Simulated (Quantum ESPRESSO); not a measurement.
# ErB2 (P6/mmm) in Quantum ESPRESSO: reference runs

How does ErB2 come out in PBEsol? The cell is run as given and disturbed.

All numbers are computed with Quantum ESPRESSO 7.5; they aren't measurements. Logs are shortened: lines on timing, memory, paths and dates and some standing lists are left out, and cuts for length are marked.

## 1. The structure

Symmetry: P6/mmm, No. 191, hexagonal system. Conventional cell: a = 3.280 Å, b = 3.280 Å, c = 3.790 Å, α = 90.00°, β = 90.00°, γ = 120.00°. Around Er (site symmetry 6/mmm) lie 12 B at 2.68 Å. B (site symmetry -6m2) is surrounded by 3 B at 1.89 Å.

## 2. Single point, PBEsol, collinear spin, ferromagnetic start

File pw.in:

```
&CONTROL
  calculation = 'scf'
  prefix = 'pwscf'
  outdir = './tmp'
  pseudo_dir = './pseudo'
  tprnfor = .true.
  tstress = .true.
  disk_io = 'low'
/
&SYSTEM
  ibrav = 0
  celldm(1) = 8
  nat = 3
  ntyp = 2
  ecutwfc = 55
  ecutrho = 440
  nbnd = 24
  input_dft = 'pbesol'
  occupations = 'smearing'
  smearing = 'fd'
  degauss = 0.00367493
  nspin = 2
  starting_magnetization(1) = 0.1364
  starting_magnetization(2) = 0
/
&ELECTRONS
  conv_thr = 6d-10
  electron_maxstep = 120
  mixing_beta = 0.3
/
ATOMIC_SPECIES
Er   167.2590 Er.paw.z_22.atompaw.wentzcovitch.v1.2.upf
B     10.8100 b_pbe_v1.4.uspp.F.UPF
CELL_PARAMETERS alat
  0.7747877110966   0.0000000000000   0.0000000000000
 -0.3873938555483   0.6709858403466   0.0000000000000
  0.0000000000000   0.0000000000000   0.8952577515415
ATOMIC_POSITIONS crystal
Er     0.0000000000    0.0000000000    0.0000000000
B      0.6666666667    0.3333333333    0.5000000000
B      0.3333333333    0.6666666667    0.5000000000
K_POINTS automatic
9 9 7 0 0 0
```

File pp_density.in:

```
&INPUTPP
  prefix = 'pwscf'
  outdir = './tmp'
  filplot = 'density.dat'
  plot_num = 0
/
&PLOT
  nfile = 1
  filepp(1) = 'density.dat'
  iflag = 3
  output_format = 6
  fileout = 'density.cube'
/
```

File pp_potential.in:

```
&INPUTPP
  prefix = 'pwscf'
  outdir = './tmp'
  filplot = 'potential.dat'
  plot_num = 11
/
&PLOT
  nfile = 1
  filepp(1) = 'potential.dat'
  iflag = 3
  output_format = 6
  fileout = 'potential.cube'
/
```

File pp_spin.in:

```
&INPUTPP
  prefix = 'pwscf'
  outdir = './tmp'
  filplot = 'spin.dat'
  plot_num = 6
/
&PLOT
  nfile = 1
  filepp(1) = 'spin.dat'
  iflag = 3
  output_format = 6
  fileout = 'spin.cube'
/
```

Potentials or basis: SSSP 1.3 efficiency PBE.

Launch:

```
$ OMP_NUM_THREADS=1 mpirun -n 2 pw.x -nk 2 -in pw.in > pw.out
$ OMP_NUM_THREADS=1 mpirun -n 1 pp.x -in pp_density.in > pp_density.out
$ OMP_NUM_THREADS=1 mpirun -n 1 pp.x -in pp_potential.in > pp_potential.out
$ OMP_NUM_THREADS=1 mpirun -n 1 pp.x -in pp_spin.in > pp_spin.out
```

pw.out:

```text
This program is part of the open-source Quantum ESPRESSO suite
     for quantum simulation of materials; please cite
         "P. Giannozzi et al., J. Phys.:Condens. Matter 21 395502 (2009);
         "P. Giannozzi et al., J. Phys.:Condens. Matter 29 465901 (2017);
         "P. Giannozzi et al., J. Chem. Phys. 152 154105 (2020);
     in publications or presentations arising from this work. More details at

     file Er.paw.z_22.atompaw.wentzcovitch.v1.2.upf: wavefunction(s)  6S 0P 5D 0D 4F 0F renormalized

     IMPORTANT: XC functional enforced from input :
     Exchange-correlation= PBESOL
                           (   1   4  10   8   0   0   0)
     Any further DFT definition will be discarded
     Please, verify this is what you really want

     Message from routine setup:
[... 7 lines left out ...]
     --------------------
     sticks:   dense  smooth     PW     G-vecs:    dense   smooth      PW
     Sum        1159     583    169                37193    13191    2227

     Using Slab Decomposition

     bravais-lattice index     =            0
     lattice parameter (alat)  =       8.0000  a.u.
     unit-cell volume          =     238.2946 (a.u.)^3
     number of atoms/cell      =            3
     number of atomic types    =            2
     number of electrons       =        28.00
     number of Kohn-Sham states=           24
     kinetic-energy cutoff     =      55.0000  Ry
     charge density cutoff     =     440.0000  Ry
     scf convergence threshold =      6.0E-10
     mixing beta               =       0.3000
     number of iterations used =            8  plain     mixing
     Exchange-correlation= PBESOL
                           (   1   4  10   8   0   0   0)

     celldm(1)=   8.000000  celldm(2)=   0.000000  celldm(3)=   0.000000
     celldm(4)=   0.000000  celldm(5)=   0.000000  celldm(6)=   0.000000

     crystal axes: (cart. coord. in units of alat)
               a(1) = (   0.774788   0.000000   0.000000 )
               a(2) = (  -0.387394   0.670986   0.000000 )
               a(3) = (   0.000000   0.000000   0.895258 )

     reciprocal axes: (cart. coord. in units 2 pi/alat)
               b(1) = (  1.290676  0.745172 -0.000000 )
               b(2) = (  0.000000  1.490344  0.000000 )
               b(3) = (  0.000000 -0.000000  1.116997 )

     PseudoPot. # 1 for Er read from file:
     Er.paw.z_22.atompaw.wentzcovitch.v1.2.upf
     Pseudo is Projector augmented-wave + core cor, Zval = 22.0
     Generated using ATOMPAW code
     Shape of augmentation charge: BESSEL
     Using radial grid of 1114 points,  8 beta functions with:
                l(1) =   0
                l(2) =   0
                l(3) =   1
                l(4) =   1
                l(5) =   2
                l(6) =   2
                l(7) =   3
                l(8) =   3
     Q(r) pseudized with 0 coefficients

     PseudoPot. # 2 for B  read from file:
     b_pbe_v1.4.uspp.F.UPF
     Pseudo is Ultrasoft + core correction, Zval =  3.0
     Generated by new atomic code, or converted to UPF format
     Using radial grid of  781 points,  4 beta functions with:
                l(1) =   0
                l(2) =   0
                l(3) =   1
                l(4) =   1
     Q(r) pseudized with  8 coefficients,  rinner =    1.100   1.100   1.100

     atomic species   valence    mass     pseudopotential
     Er               22.00   167.25900     Er( 1.00)
     B                 3.00    10.81000     B ( 1.00)

     Starting magnetic structure
     atomic species   magnetization
     Er              0.136
     B               0.000

     24 Sym. Ops., with inversion, found

   Cartesian axes

     site n.     atom                  positions (alat units)
         1        Er     tau(   1) = (   0.0000000   0.0000000   0.0000000  )
         2        B      tau(   2) = (   0.3873939   0.2236619   0.4476289  )
         3        B      tau(   3) = (  -0.0000000   0.4473239   0.4476289  )

     number of k points=    48  Fermi-Dirac smearing, width (Ry)=  0.0037
                       cart. coord. in units 2pi/alat
        k(    1) = (   0.0000000   0.0000000   0.0000000), wk =   0.0017637
        k(    2) = (   0.0000000   0.0000000   0.1595710), wk =   0.0035273
        k(    3) = (   0.0000000   0.0000000   0.3191419), wk =   0.0035273
        k(    4) = (   0.0000000   0.0000000   0.4787129), wk =   0.0035273
        k(    5) = (   0.0000000   0.1655938   0.0000000), wk =   0.0105820
        k(    6) = (   0.0000000   0.1655938   0.1595710), wk =   0.0211640
[... 40 lines left out ...]
        k(   47) = (   0.4302254   0.7451722   0.3191419), wk =   0.0070547
        k(   48) = (   0.4302254   0.7451722   0.4787129), wk =   0.0070547

     Dense  grid:    37193 G-vectors     FFT dimensions: (  45,  45,  48)

     Smooth grid:    13191 G-vectors     FFT dimensions: (  30,  30,  36)

     Generating pointlists ...
     new r_m :   0.2610 (alat units)  2.0883 (a.u.) for type    1
     new r_m :   0.1845 (alat units)  1.4762 (a.u.) for type    2

     Initial potential from superposition of free atoms

     starting charge      27.9952, renormalised to      28.0000
     Starting wfcs are   40 randomized atomic wfcs
     Checking if some PAW data can be deallocated...

     Self-consistent Calculation

     iteration #  1     ecut=    55.00 Ry     beta= 0.30
     Davidson diagonalization with overlap
     ethr =  1.00E-02,  avg # of iterations =  2.5

     Threshold (ethr) on eigenvalues was too large:
     Diagonalizing with lowered threshold

     Davidson diagonalization with overlap
     ethr =  7.06E-04,  avg # of iterations =  1.7

     total energy              =    -890.37605730 Ry
     estimated scf accuracy    <       0.20423710 Ry

     total magnetization       =     2.95 Bohr mag/cell
     absolute magnetization    =     2.95 Bohr mag/cell

     iteration #  2     ecut=    55.00 Ry     beta= 0.30
     Davidson diagonalization with overlap
     ethr =  7.29E-04,  avg # of iterations =  2.3

     total energy              =    -890.21671320 Ry
     estimated scf accuracy    <       1.52300436 Ry

     total magnetization       =     1.36 Bohr mag/cell
     absolute magnetization    =     1.36 Bohr mag/cell
[... 61 lines left out ...]
     iteration #  9     ecut=    55.00 Ry     beta= 0.30
     Davidson diagonalization with overlap
     ethr =  3.11E-05,  avg # of iterations =  1.6

     total energy              =    -890.44432569 Ry
     estimated scf accuracy    <       0.00005272 Ry

     total magnetization       =     2.70 Bohr mag/cell
     absolute magnetization    =     2.80 Bohr mag/cell

     iteration # 10     ecut=    55.00 Ry     beta= 0.30
     Davidson diagonalization with overlap
     c_bands:  1 eigenvalues not converged
     ethr =  1.88E-07,  avg # of iterations =  5.1

     total energy              =    -890.44420675 Ry
     estimated scf accuracy    <       0.00045628 Ry

     total magnetization       =     2.68 Bohr mag/cell
     absolute magnetization    =     2.78 Bohr mag/cell

     iteration # 11     ecut=    55.00 Ry     beta= 0.30
     Davidson diagonalization with overlap
     ethr =  1.88E-07,  avg # of iterations =  2.2

     total energy              =    -890.44427394 Ry
     estimated scf accuracy    <       0.00088626 Ry

     total magnetization       =     2.67 Bohr mag/cell
     absolute magnetization    =     2.77 Bohr mag/cell

     iteration # 12     ecut=    55.00 Ry     beta= 0.30
     Davidson diagonalization with overlap
     ethr =  1.88E-07,  avg # of iterations =  2.5
[... 57 lines left out ...]
     iteration # 18     ecut=    55.00 Ry     beta= 0.30
     Davidson diagonalization with overlap
     ethr =  3.21E-11,  avg # of iterations =  2.1

     total energy              =    -890.44441589 Ry
     estimated scf accuracy    <          7.0E-10 Ry

     total magnetization       =     2.70 Bohr mag/cell
     absolute magnetization    =     2.79 Bohr mag/cell

     iteration # 19     ecut=    55.00 Ry     beta= 0.30
     Davidson diagonalization with overlap
     ethr =  2.51E-12,  avg # of iterations =  1.9

     Magnetic moment per site  (integrated on atomic sphere of radius R)
     atom   1 (R=0.261)  charge= 19.3392  magn=  2.7018
     atom   2 (R=0.185)  charge=  1.5155  magn=  0.0086
     atom   3 (R=0.185)  charge=  1.5155  magn=  0.0086

     End of self-consistent calculation

 ------ SPIN UP ------------

          k = 0.0000 0.0000 0.0000 (  1667 PWs)   bands (ev):

   -34.0987  -8.0850  -7.5758  -7.5758   3.8709  11.7005  12.0430  12.3675
    12.3675  12.7738  12.7738  12.9898  14.0396  14.1535  14.1535  14.2623
    20.6803  20.9573  20.9573  21.2948  21.2948  21.4596  21.4596  23.0131

          k = 0.0000 0.0000 0.1596 (  1637 PWs)   bands (ev):

   -34.0974  -8.1447  -7.5723  -7.5723   4.1486  11.6050  12.0432  12.3325
    12.3325  12.5983  12.7850  12.7850  12.9899  14.3429  14.3429  15.7404
    19.6587  19.6587  20.4614  20.4614  20.7529  22.8435  23.4973  23.4973

          k = 0.0000 0.0000 0.3191 (  1655 PWs)   bands (ev):

   -34.0945  -8.2747  -7.5644  -7.5644   4.8705  10.6924  11.9088  12.0437
    12.2674  12.2674  12.8121  12.8121  12.9899  14.8305  14.8305  17.2654
    18.4493  18.4493  19.3925  19.3925  20.9636  22.4292  25.8143  25.8143
[... 259 lines left out ...]
          k = 0.4302 0.7452 0.3191 (  1635 PWs)   bands (ev):

   -34.0110  -8.2414  -8.2414  -8.0093   8.1764   8.1764  10.7350  11.9498
    12.2707  12.3875  12.3875  12.7881  12.7881  12.8118  14.1987  14.1987
    20.8269  20.8269  21.4575  23.3771  24.0815  24.0815  26.6409  26.6409

          k = 0.4302 0.7452 0.4787 (  1623 PWs)   bands (ev):

   -34.0089  -8.2262  -8.2262  -8.0833   7.9327   7.9327  11.3645  11.9791
    12.2711  12.4349  12.4349  12.7763  12.7763  12.7925  14.1469  14.1469
    21.3659  22.7283  22.7283  22.7984  23.6339  23.6339  25.2014  25.2014

 ------ SPIN DOWN ----------

          k = 0.0000 0.0000 0.0000 (  1667 PWs)   bands (ev):

   -32.9426  -7.2838  -6.7591  -6.7591   3.9217  13.5002  14.2199  14.2199
    14.2261  14.2261  14.3403  14.4766  14.6507  14.7313  14.7313  15.5263
    20.8124  21.1541  21.1541  21.4023  21.4023  21.7565  21.7565  22.9725

          k = 0.0000 0.0000 0.1596 (  1637 PWs)   bands (ev):

   -32.9411  -7.3522  -6.7552  -6.7552   4.2111  12.3368  14.1950  14.1950
    14.2412  14.2412  14.4767  14.6518  14.8312  14.9096  14.9096  16.1412
    19.8330  19.8330  20.6570  20.6570  20.8801  22.8118  23.7275  23.7275

          k = 0.0000 0.0000 0.3191 (  1655 PWs)   bands (ev):

   -32.9379  -7.5003  -6.7464  -6.7464   4.9624  10.7979  14.1644  14.1644
    14.2797  14.2797  14.4767  14.6542  14.9463  15.3633  15.3633  17.4852
    18.6036  18.6036  19.5846  19.5846  21.0785  22.4170  26.0664  26.0664
[... 259 lines left out ...]
          k = 0.4302 0.7452 0.3191 (  1635 PWs)   bands (ev):

   -32.8460  -7.4850  -7.4850  -7.2000   8.2381   8.2381  10.8511  14.0897
    14.0897  14.2365  14.2365  14.2419  14.9456  14.9456  15.0489  15.1425
    21.0187  21.0187  21.7468  23.5504  24.2707  24.2707  26.8301  26.8301

          k = 0.4302 0.7452 0.4787 (  1623 PWs)   bands (ev):

   -32.8436  -7.4673  -7.4673  -7.2823   7.9810   7.9810  11.5272  14.1960
    14.1960  14.2237  14.2471  14.2471  14.8270  14.8270  15.0496  15.1263
    21.6253  22.9738  22.9738  23.0486  23.8220  23.8220  25.3526  25.3526

     the Fermi energy is    14.8156 ev

!    total energy              =    -890.44441589 Ry
     estimated scf accuracy    <          1.1E-10 Ry
     smearing contrib. (-TS)   =      -0.00407209 Ry
     internal energy E=F+TS    =    -890.44034380 Ry

     The total energy is F=E-TS. E is the sum of the following terms:
     one-electron contribution =    -232.31111260 Ry
     hartree contribution      =     122.76093985 Ry
     xc contribution           =     -38.70555054 Ry
     ewald contribution        =    -261.73153506 Ry
     one-center paw contrib.   =    -480.45308545 Ry

     total magnetization       =     2.70 Bohr mag/cell
     absolute magnetization    =     2.79 Bohr mag/cell

     convergence has been achieved in  19 iterations

     Forces acting on atoms (cartesian axes, Ry/au):

     atom    1 type  1   force =     0.00000000    0.00000000    0.00000000
     atom    2 type  2   force =    -0.00000000   -0.00000000    0.00000000
     atom    3 type  2   force =     0.00000000   -0.00000000    0.00000000

     Total force =     0.000000     Total SCF correction =     0.000000

     Computing stress (Cartesian axis) and pressure

          total   stress  (Ry/bohr**3)                   (kbar)     P=      -64.56
  -0.00056135   0.00000000  -0.00000000          -82.58        0.00       -0.00
   0.00000000  -0.00056135  -0.00000000            0.00      -82.58       -0.00
  -0.00000000  -0.00000000  -0.00019395           -0.00       -0.00      -28.53

=------------------------------------------------------------------------------=
   JOB DONE.
=------------------------------------------------------------------------------=
```

Wall time 55 s (2 MPI ranks of AMD EPYC 9R45 (Zen 5), shared host); peak memory 0.56 GiB.

What came out:

```yaml
Free_energy: -12115.1135 eV
Pressure: -6.5 GPa
Band_gap_on_the_k_mesh: none (metal or under the smearing width)
Net_moment: 2.70 μB per cell
Absolute_moment: 2.79 μB per cell
Site_moments: Er +2.70; B +0.01 μB
Valence_electrons_inside_the_program's_atomic_spheres: Er 19.34; B 1.52
```

Stress tensor (GPa, compression positive):
```
-8.26  0.00  0.00
 0.00 -8.26  0.00
 0.00  0.00 -2.85
```

Levels at points of the mesh, in eV from the Fermi level:
Spin up:
```
           k point  band 11  band 12  band 13  band 14  band 15  band 16  band 17  band 18  band 19  band 20
(0.00, 0.00, 0.00)    -2.04    -1.83    -0.78    -0.66    -0.66    -0.55     5.86     6.14     6.14     6.48
```
Spin down:
```
           k point  band 8  band 9  band 10  band 11  band 12  band 13  band 14  band 15  band 16  band 17
(0.00, 0.00, 0.00)   -0.60   -0.59    -0.59    -0.48    -0.34    -0.16    -0.08    -0.08     0.71     6.00
```

Caveat: the potentials were made for another functional, which shifts forces and pressure; the magnetic or orbital state may not be the lowest; spin-orbit coupling is left out, which moves the levels of the heavy elements; without U or exact exchange the f levels are misplaced, which can close gaps and shift moments and volumes. The state reached can hang on the start; a lower one may exist.

## 3. Single point, PBEsol, collinear spin, ferromagnetic start (atoms moved at random, drawn with an rms of 0.05 Å)

File pw.in:

```
&CONTROL
  calculation = 'scf'
  prefix = 'pwscf'
  outdir = './tmp'
  pseudo_dir = './pseudo'
  tprnfor = .true.
  tstress = .true.
  disk_io = 'nowf'
/
&SYSTEM
  ibrav = 0
  nat = 3
  ntyp = 2
  ecutwfc = 55
  ecutrho = 440
  nbnd = 24
  input_dft = 'pbesol'
  occupations = 'smearing'
  smearing = 'fd'
  degauss = 0.00367493
  nspin = 2
  starting_magnetization(1) = 0.1364
  starting_magnetization(2) = 0
/
&ELECTRONS
  conv_thr = 6d-10
  electron_maxstep = 120
  mixing_beta = 0.3
/
ATOMIC_SPECIES
Er   167.2590 Er.paw.z_22.atompaw.wentzcovitch.v1.2.upf
B     10.8100 b_pbe_v1.4.uspp.F.UPF
CELL_PARAMETERS angstrom
   3.2800000000    0.0000000000    0.0000000000
  -1.6400000000    2.8405633244    0.0000000000
   0.0000000000    0.0000000000    3.7900000000
ATOMIC_POSITIONS crystal
Er    -0.0033270000    0.0066460000    0.0000080000
B      0.6644790000    0.3271840000    0.4912420000
B      0.3462150000    0.6838030000    0.4932030000
K_POINTS automatic
9 9 7 0 0 0
```

Potentials or basis: SSSP 1.3 efficiency PBE.

Launch:

```
$ OMP_NUM_THREADS=1 mpirun -n 2 pw.x -nk 2 -in pw.in > pw.out
```

Run time: 12 min. Hardware: 2 MPI ranks of AMD EPYC 9R45 (Zen 5), shared host; peak memory 0.84 GiB.

It converged, with:

```yaml
Free_energy: -12115.1114 eV
Pressure: -5.8 GPa
Largest_force: 0.551 eV/Å
Band_gap_on_the_k_mesh: none (metal or under the smearing width)
Net_moment: 2.70 μB per cell
Absolute_moment: 2.79 μB per cell
Site_moments: Er +2.71; B +0.01 μB
Valence_electrons_inside_the_program's_atomic_spheres: Er 19.22; B 1.39
```

Forces in eV/Å, atoms in the order of the input:
```
Er   0.186 -0.013 -0.247
B    0.010  0.521  0.169
B   -0.196 -0.508  0.078
```

Stress tensor (GPa, compression positive):
```
-6.92  0.78 -0.15
 0.78 -8.22  0.02
-0.15  0.02 -2.38
```

Levels at points of the mesh, in eV from the Fermi level:
Spin up:
```
           k point  band 13  band 14  band 15  band 16  band 17  band 18
(0.00, 0.00, 0.00)    -0.97    -0.85    -0.50    -0.38     5.75     5.87
```
Spin down:
```tsv
k point	band 9	band 10	band 11	band 12	band 13	band 14	band 15	band 16	band 17	band 18
(0.00, 0.00, 0.00)	-0.59	-0.46	-0.37	-0.31	-0.29	-0.09	0.14	0.67	5.88	6.02
```

Caveat: the potentials were made for another functional, which shifts forces and pressure; the magnetic or orbital state may not be the lowest; spin-orbit coupling is left out, which moves the levels of the heavy elements; without U or exact exchange the f levels are misplaced, which can close gaps and shift moments and volumes. The state reached can hang on the start; a lower one may exist.
